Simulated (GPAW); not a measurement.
Runs of GPAW 26.7.0 on Ta2CN. It takes space group P4/mmm (No. 123, tetragonal). Conventional cell: a = 3.147 Å, b = 3.147 Å, c = 4.458 Å, α = 90.00°, β = 90.00°, γ = 90.00°. Around Ta (site symmetry 4/mmm) lie 4 C at 2.23 Å and 2 N at 2.23 Å. Around Ta (site symmetry 4/mmm) lie 4 N at 2.23 Å and 2 C at 2.23 Å. Around N (site symmetry 4/mmm) lie 6 Ta at 2.23 Å. C (site symmetry 4/mmm) has 6 Ta at 2.23 Å as nearest neighbours. The cell comes from a database or a generator and needn't be the stable form of this composition.

| task | level | cell | k mesh | optimizer | fmax | max steps | convergence | band path | gap on the mesh (eV) | pressure (GPa) | relaxed volume (Å³/atom) |
| --- | --- | --- | --- | --- | --- | --- | --- | --- | --- | --- | --- |
| relaxation of cell and atoms | PBEsol | relaxed | 6 × 6 × 5 | BFGS | 0.02 eV/Å | 60 | density=1e-05 forces=0.0001 | - | none | 0.0 | 10.71 |
| relaxation of cell and atoms | PBEsol+D3(BJ) | relaxed | 6 × 6 × 5 | BFGS | 0.02 eV/Å | 60 | density=1e-05 forces=0.0001 | - | none | 0.0 | 10.50 |
| band structure | PBEsol | as given | 7 × 7 × 5 | - | - | - | - | GXMGZRAZ,XR,MA | - | (a) | - |
| relaxation of cell and atoms | PBEsol+D3(BJ)+ATM | relaxed | 6 × 6 × 5 | BFGS | 0.02 eV/Å | 60 | density=1e-05 forces=0.0001 | - | none | 0.0 | (b) |
| relaxation of cell and atoms | PBEsol+D4 | relaxed | 6 × 6 × 5 | BFGS | 0.02 eV/Å | 60 | density=1e-05 forces=0.0001 | - | none | 0.0 | 10.63 |

Alike in all rows: potentials or basis PAW data sets generated in the run's folder for this functional, pw; no spin polarisation; cutoff (eV) 800; smearing fermi-dirac 0.05 eV.

Task: Fill in the values left out.

Result: (a) -9.8; (b) 10.54.

Caveats: the real-space grid changes only in steps as the cell moves (some runs); pairwise dispersion overbinds metals, which lowers pressure and volume (some runs).

A k mesh can miss the band edges, and the runs leave out spin-orbit coupling on Ta.

A gap of «none» marks a metal or a gap under the smearing width.

Not every run made on this cell is shown here.

Cost: 5 timed runs behind this (inputs of 4 atoms) took 2 to 3.5 min of wall time each (median 3.4 min), on one thread of Arm Neoverse V2 or Intel Xeon Platinum 8259CL (Skylake/Cascade Lake). For example: PBEsol band structure, 2 min; PBEsol+D3(BJ) cell relaxation, 3 min; PBEsol cell relaxation, 3.4 min; PBEsol+D4 cell relaxation, 3.5 min. This isn't a like-for-like benchmark. The hosts were shared, so the times are rough.
